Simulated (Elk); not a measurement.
**ZrN: equation of state with PBEsol**

ZrN:

```xyz
2
Lattice="0.0000 2.3000 2.3000 2.3000 0.0000 2.3000 2.3000 2.3000 0.0000" Properties=species:S:1:pos:R:3 pbc="T T T"
Zr    2.3000    2.3000    2.3000
N     0.0000    0.0000    0.0000
```

```yaml
Program: Elk 11.2.3 (patched build)
Task: equation of state
Functional: PBEsol
Potentials_or_basis: APW+lo converged
rgkmax: 10
k_mesh: 10 × 10 × 10
Occupations: fermi-dirac, width 0.05 eV
Spin: no spin polarisation
```

```yaml
Equilibrium_volume: 11.79 Å³/atom
Bulk_modulus: 268 GPa
Pressure_derivative_of_the_bulk_modulus: 4.3
```

Energy against volume, from the lowest point:
| volume (Å³/atom) | energy (meV/atom) |
| --- | --- |
| 11.437 | 8.57 |
| 11.680 | 0.00 |
| 11.924 | 0.30 |
| 12.167 | 8.52 |
| 12.410 | 23.87 |
| 12.654 | 45.58 |
| 12.897 | 73.01 |

All runs of the series together: 5.2 min on 2 threads of Arm Neoverse V2 (shared host).
